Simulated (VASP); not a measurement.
A run of VASP 6.6.1 is set up as follows.

Contents of INCAR:

```
PREC     = Accurate       # precision mode
ENCUT    = 520            # plane-wave cutoff, eV
EDIFF    = 1E-6           # SCF threshold, eV
ISMEAR   = 0              # smearing method
SIGMA    = 0.1            # smearing width, eV
LREAL    = False          # projectors in reciprocal space
LASPH    = True           # aspherical terms in the spheres
NELM     = 100            # most SCF steps
ALGO     = Normal         # electronic algorithm
ISIF     = 2              # what is computed and relaxed
LWAVE    = False          # write WAVECAR
LCHARG   = False          # write CHGCAR
GGA      = PE             # functional
NBANDS   = 16             # bands
```

File KPOINTS:

```
Automatic mesh
0
Gamma
  6 6 6
```

POSCAR

```
GaS
1.0
    3.4767852834      0.0000000000      0.0000000000
    0.0000000000      3.4767852834      0.0000000000
    0.0000000000      0.0000000000      3.4767852834
Ga S
1 1
Direct
    0.5000000000      0.5000000000      0.5000000000
    0.0000000000      0.0000000000      0.0000000000
```

Potentials or basis: VASP PAW PBE potentials, release 64 (Ga_d, S).

The run is started by

```sh
$ cat potpaw_PBE.64/Ga_d/POTCAR potpaw_PBE.64/S/POTCAR > POTCAR
$ mpirun -np 1 vasp_std > vasp.out
```

What does it give for the band gap on the k mesh?

None (metal or under the smearing width).

What does it give for the pressure?

-7.3 GPa.

Time and hardware: the PBE single point behind this (2 atoms in its input) took 9.9 s of wall time on one MPI rank of Intel Xeon 6975P-C (Granite Rapids). The host was shared, so the time is rough.
